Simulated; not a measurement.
# How much do the gradients of K2CaC2O6 depend on the method?

Cell: an entry of the Crystallography Open Database (COD) whose atoms were relaxed with PBE, the cell held.

Space group R-3m:H (No. 166); a = 5.3822, c = 18.1560 Å, γ = 120.00°.

| site | Wyckoff | site symmetry | x | y | z |
| --- | --- | --- | --- | --- | --- |
| K | 6c | 3m | 0.0000 | 0.0000 | 0.2094 |
| Ca | 3a | -3m | 0.0000 | 0.0000 | 0.0000 |
| C | 6c | 3m | 0.0000 | 0.0000 | 0.5879 |
| O | 18h | .m | 0.1390 | 0.8610 | 0.5873 |

One atom of each set is listed; the run and its k-mesh use a cell of 11 atoms with edges of 6.80, 6.80, 6.80 Å.

First run. Computed with an electronic-structure code: DFT, PBE, plane waves and PAW, scalar-relativistic, 420 eV cutoff, Γ-centred 5×5×5 k-points, Fermi–Dirac smearing 0.02 eV.

```tsv
site	V_zz (10²¹ V/m²)	η
K	2.20	0.00
Ca	-0.15	0.00
C	2.60	0.00
O	12.03	0.98
```

Second run. The same atoms and settings, except that the functional is r2SCAN and the cutoff is 500 eV.

(1) Given the first result, estimate the second.

Results:

(1) 

```
site   V_zz     η  change of V_zz
   K   2.31  0.00           +0.11
  Ca  -0.16  0.00           -0.01
   C   3.10  0.00           +0.50
   O  12.47  0.98           +0.44
```

The largest change of V_zz is on C, from 2.60 to 3.10. In per cent, |V_zz| changes by +5 on K, +19 on C, +4 on O (all sites that start above 0.5).

For the second run: The largest force is 0.5 eV/Å, so the atoms aren't at the calculated equilibrium and relaxing them would move these values.

Timing: of two timed runs behind this (inputs of 11 atoms), the shorter took 31 s of wall time and the longer 36 s, on one thread of Arm Neoverse V1. Launch command: `dft run input.yaml --threads 1 --pin off --max-ram 2560MiB --backend cpu --events-out ev --progress --plain --runs-dir out`. The hosts were shared, and the program was a development build.
